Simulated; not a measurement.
## Vibrational response of CaSe at 1 GPa

All numbers below come from an electronic-structure code, DFT PBEsol, scalar-relativistic, plane waves, PAW. Plane waves to 420 eV; Γ-centred k mesh 8×8×8; fixed occupations. No spin polarisation. Phonons by linear response, acoustic sum rule imposed.

The cell, relaxed at 1 GPa:
```
Ca Se
1.0
     0.00000    2.91641    2.91641
     2.91641    0.00000    2.91641
     2.91641    2.91641    0.00000
Ca Se
1 1
Direct
  0.00000 0.00000 0.00000
  0.50000 0.50000 0.50000
```

**Question.** Is this structure stable against zone-centre distortions?

**Answer.** Yes, at Γ: no optical mode is imaginary. Strains and other wave vectors aren't tested by this run.

**Question.** List the optical modes at Γ without the LO field (i marks imaginary ones).

**Answer.**
| frequency (THz) | degeneracy | IR intensity of the level ((D/Å)²/amu) |
| --- | --- | --- |
| 5.67 | 3 | 14.33 |

The PBEsol phonon run behind this took 97 s (wall time) on one thread (processor not recorded). The command was `dft run input.yaml --threads 1 --pin off --max-ram 1228MiB --backend cpu --events-out ev --progress --plain --runs-dir out`. The program was a development build.
